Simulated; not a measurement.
Crystal: NaTiO2.

```
CELL_PARAMETERS angstrom
1.50659 0.86983 5.39905
-1.50659 0.86983 5.39905
0.00000 -1.73966 5.39905
ATOMIC_POSITIONS crystal
Ti 0.50000 0.50000 0.50000
Na 0.00000 0.00000 0.00000
O 0.23620 0.23620 0.23620
O 0.76380 0.76380 0.76380
```

The cell comes from a database or a generator and needn't be the stable form of this composition.

Base run:

* Program: an electronic-structure code
* Functional: PBE
* Potentials or basis: built-in PAW
* Cutoff: 420 eV (not typed: the program's choice for these potentials)
* k mesh: 10 × 10 × 10
* Occupations: gaussian, width 0.05 eV
* Spin: no spin polarisation

Its results: band gap on the k mesh none (metal or under the smearing width); pressure 1.8 GPa; largest force 0.212 eV/Å.

Task: The run is repeated on the same cell with these changes: functional from PBE to RPBE; occupations from gaussian, width 0.05 eV to gaussian, width 0.02 eV. What comes out?

Result: Band gap on the k mesh none (metal or under the smearing width); pressure 6.6 GPa; largest force 0.321 eV/Å.

Caveats: an odd number of electrons without spin polarisation forces a metal; a magnetic or distorted state may lie lower; semilocal functionals often make such compounds metallic where correlation or magnetic order opens a gap, which also shifts bond lengths; the PAW data sets come from PBE, with cores solved anew for the run's functional, which leaves a small shift of forces and pressure (some runs).

Wall-clock times with 4 atoms in the input: PBE single point, 4.2 s; RPBE single point, 4.7 s. They ran on one thread of Intel Xeon at 2.3 GHz. Launch command: `dft run input.yaml --threads 1 --pin off --max-ram 3584MiB --backend cpu --events-out ev --progress --plain --runs-dir out`. The times give a sense of scale, and aren't a controlled comparison. The hosts were shared, so the times are rough. The program was a development build.
